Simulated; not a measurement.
# LaP: relaxation of cell and atoms with BLYP

LaP:

```
La P
1.0
     0.00000    3.01250    3.01250
     3.01250    0.00000    3.01250
     3.01250    3.01250    0.00000
La P
1 1
Direct
  0.00000 0.00000 0.00000
  0.50000 0.50000 0.50000
```

- Program: an electronic-structure code
- Task: relaxation of cell and atoms
- Functional: BLYP
- Potentials or basis: all-electron LAPW, scalar-relativistic
- Basis error allowed: 0.001 eV/atom
- k mesh: 8 × 8 × 8
- Occupations: fermi-dirac, width 0.05 eV
- Spin: no spin polarisation

```yaml
Relaxed_volume: 29.18 Å³/atom
Relaxed_cell: a = 4.354 Å, b = 4.354 Å, c = 4.354 Å, α = 60.00°, β = 60.00°, γ = 60.00°
Space_group_after_relaxing_to_0.05_Å: Fm-3m (No. 225)
Energy_gained_by_relaxing: 26.6 meV/atom
Ionic_steps: 3
Pressure_after_relaxing: 0.0 GPa
```

The path:
```
step  energy change (eV)  largest force (eV/Å)  volume (Å³)
   1              0.0000                0.0000        54.68
   2             -0.0533                0.0000        58.36
   3             -0.0533                0.0000        58.36
```

Final structure:
```cif
data_structure
_symmetry_space_group_name_H-M 'P 1'
_symmetry_Int_Tables_number 1
_cell_length_a 4.3540
_cell_length_b 4.3540
_cell_length_c 4.3540
_cell_angle_alpha 60.000
_cell_angle_beta 60.000
_cell_angle_gamma 60.000
_cell_volume 58.36
loop_
_atom_site_label
_atom_site_type_symbol
_atom_site_fract_x
_atom_site_fract_y
_atom_site_fract_z
_atom_site_occupancy
La1 La 0.00000 0.00000 0.00000 1
P1 P 0.50000 0.50000 0.50000 1
```

Run time: 6.7 s on 2 threads of Arm Neoverse V2, on a shared host, peak memory 0.27 GiB.

Spin-orbit coupling is left out, which matters for the levels of La. Zero-point motion and thermal expansion aren't in these numbers.
